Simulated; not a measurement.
Input, command and steps of a relaxation.

```yaml
crystal:
  lattice:
    - [1.7462852786, 1.0082182757, 9.9334378813]
    - [-1.7462852786, 1.0082182757, 9.9334378813]
    - [0.0, -2.0164365514, 9.9334378813]
  atoms:
    - { symbol: Zr, position: [0.2036143007, 0.2036143007, 0.2036143007] }
    - { symbol: Zr, position: [0.7963856993, 0.7963856993, 0.7963856993] }
    - { symbol: Br, position: [0.3884141359, 0.3884141359, 0.3884141359] }
    - { symbol: Br, position: [0.6115858641, 0.6115858641, 0.6115858641] }
    - { symbol: Li, position: [0.0, 0.0, 0.0] }
basis:
  ecutwfc: 420
kpoints:
  mp_grid: { grid: [12, 12, 12] }
hamiltonian:
  xc: pbe
  dispersion: d3bj
scf:
  occupations: { method: gaussian, width: 0.1 }
output:
  forces: true
  stress: true
  eigenvalues: true
relax:
  adjacent_minimum: "off"
  f_tol: 0.025
  max_steps: 70
  cell: { stress_tol: 0.12 }
```

```bash
dft run input.yaml --threads 2 --pin off --max-ram 5120MiB --backend cpu --events-out ev --progress --plain --runs-dir out
```

Computed with an electronic-structure code, DFT PBE+D3(BJ), scalar-relativistic, plane waves, PAW.

Of 3 frames 3 are shown, positions in Å and forces in eV/Å; the SCF threshold varies from step to step. Steps run on the plane waves of an earlier cell, with a Pulay correction in the pressure. The basis is chosen afresh for the last frame, the zero of the energies, and can be on the way; energy and pressure step there, also at an unchanged geometry.

```xyz
5
Lattice="1.7463 1.0082 9.9334 -1.7463 1.0082 9.9334 0.0000 -2.0164 9.9334" Properties=species:S:1:pos:R:3:forces:R:3 pbc="T T T" step=1 free_energy_over_end_meV_per_atom=0.03 pressure_GPa=-0.10
Zr    0.0000    0.0000    6.0678    0.0000    0.0000    0.0190
Zr    0.0000    0.0000   23.7325    0.0000    0.0000   -0.0190
Br    0.0000    0.0000   11.5749    0.0000    0.0000    0.0250
Br    0.0000    0.0000   18.2255    0.0000    0.0000   -0.0250
Li    0.0000    0.0000    0.0000    0.0000    0.0000    0.0000
5
Lattice="1.7431 1.0064 9.9374 -1.7431 1.0064 9.9374 0.0000 -2.0128 9.9374" Properties=species:S:1:pos:R:3:forces:R:3 pbc="T T T" step=2 free_energy_over_end_meV_per_atom=-0.01 pressure_GPa=0.09
Zr    0.0000    0.0000    6.0716    0.0000    0.0000   -0.0070
Zr    0.0000    0.0000   23.7406    0.0000    0.0000    0.0070
Br    0.0000    0.0000   11.5862    0.0000    0.0000   -0.0110
Br    0.0000    0.0000   18.2260    0.0000    0.0000    0.0110
Li    0.0000    0.0000    0.0000    0.0000    0.0000    0.0000
5
Lattice="1.7431 1.0064 9.9374 -1.7431 1.0064 9.9374 0.0000 -2.0128 9.9374" Properties=species:S:1:pos:R:3:forces:R:3 pbc="T T T" step=3 free_energy_over_end_meV_per_atom=0.00 pressure_GPa=0.09
Zr    0.0000    0.0000    6.0716    0.0000    0.0000   -0.0070
Zr    0.0000    0.0000   23.7406    0.0000    0.0000    0.0070
Br    0.0000    0.0000   11.5862    0.0000    0.0000   -0.0110
Br    0.0000    0.0000   18.2260    0.0000    0.0000    0.0110
Li    0.0000    0.0000    0.0000    0.0000    0.0000    0.0000
```

It took 47 s on 2 threads of Arm Neoverse V2 (shared host), peak memory 0.68 GiB.

Spin polarisation was left out, and a magnetic state may lie lower.